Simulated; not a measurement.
**CaCd: further runs on the relaxed cell**

The task here is to estimate one member of a computed series from the others.

Method: DFT PBE, scalar-relativistic, plane waves, PAW.

1 further run of the same task is left out (set aside as unsound or not needed).

### The starting structure

It takes space group Pm-3m (No. 221, cubic). The conventional cell has a = 3.848 Å, b = 3.848 Å, c = 3.848 Å, α = 90.00°, β = 90.00°, γ = 90.00°. Ca (site symmetry m-3m) is surrounded by 8 Cd at 3.33 Å. Around Cd (site symmetry m-3m) lie 8 Ca at 3.33 Å.

Structure file:

```xyz
2
Lattice="3.8482 0.0000 0.0000 0.0000 3.8482 0.0000 0.0000 0.0000 3.8482" Properties=species:S:1:pos:R:3 pbc="T T T"
Ca    0.0000    0.0000    0.0000
Cd    1.9241    1.9241    1.9241
```

It goes back to an entry of the Materials Project, which need not be the stable form.

This cell was relaxed beforehand with the same method: volume 28.49 Å³/atom, gap on the mesh none (metal).

Set-up of the first run:

The input, input.yaml:

```yaml
crystal:
  lattice:
    - [3.8482324534, 0.0, 0.0]
    - [0.0, 3.8482324534, 0.0]
    - [0.0, 0.0, 3.8482324534]
  atoms:
    - { symbol: Ca, position: [0.0, 0.0, 0.0] }
    - { symbol: Cd, position: [0.5, 0.5, 0.5] }
basis:
  ecutwfc: 420
kpoints:
  mp_grid: { grid: [12, 12, 12] }
  band_path:
    path:
      - [[0.0, 0.0, 0.0], [0.0, 0.5, 0.0], [0.5, 0.5, 0.0], [0.0, 0.0, 0.0], [0.5, 0.5, 0.5], [0.0, 0.5, 0.0]]
      - [[0.5, 0.5, 0.5], [0.5, 0.5, 0.0]]
    npoints: 14
hamiltonian:
  xc: pbe
scf:
  occupations: { method: gaussian, width: 0.1 }
output:
  forces: true
  stress: true
  eigenvalues: true
  populations: true
  dos: { projected: true, de: 0.02, nscf_kmesh: { grid: [18, 18, 18] } }
  bader: true
```

Among the steps run: Static run: bands, density of states and charges; The cell as listed, for comparison; Volume × 0.97; Point at V/V0 = 1.03; Volume × 0.94; Point at V/V0 = 1.06; The cell scaled to 0.91 of its volume; The cell scaled to 1.10 of its volume; Volume × 0.88.

One table of the session follows, with a row left open; its other results are not shown here.

It belongs to the step «Fit of the equation of state». 

| volume (Å³/atom) | energy above the lowest point (meV/atom) | pressure (GPa) |
| --- | --- | --- |
| 25.075 | 50.0 | 5.25 |
| 25.930 | 26.6 | 3.60 |
| 26.784 | ? | ? |
| 27.639 | 2.7 | 1.02 |
| 28.494 | 0.0 | 0.01 |
| 29.349 | 2.2 | -0.86 |
| 30.204 | 8.8 | -1.60 |
| 31.343 | 23.1 | -2.42 |

**Question.** Estimate the row for volume (Å³/atom) = 26.784.

Worked estimate for «energy above the lowest point (meV/atom)». A straight line through the neighbours (25.930, 26.6) and (27.639, 2.7) gives 26.6 + (2.7 − 26.6) × (26.784 − 25.930) / (27.639 − 25.930) = 14.7; a parabola fitted to 4 rows on both sides gives 11.2.

**Answer.** energy above the lowest point (meV/atom): 11.3; pressure (GPa): 2.20. In «energy above the lowest point (meV/atom)» the line misses by +3.4 and the parabola by -0.1.

Wall times with 2 atoms in the input, where recorded: PBE single point (9 runs), 4 to 21 s each; PBE cell relaxation, 22 s. They ran on one thread of Arm Neoverse V1 (where recorded). Launch command of the longest: `dft run input.yaml --threads 1 --pin off --max-ram 2560MiB --backend cpu --events-out ev --progress --plain --runs-dir out`. This isn't a like-for-like benchmark. Some hosts were shared, so the times are rough. The program was a development build.
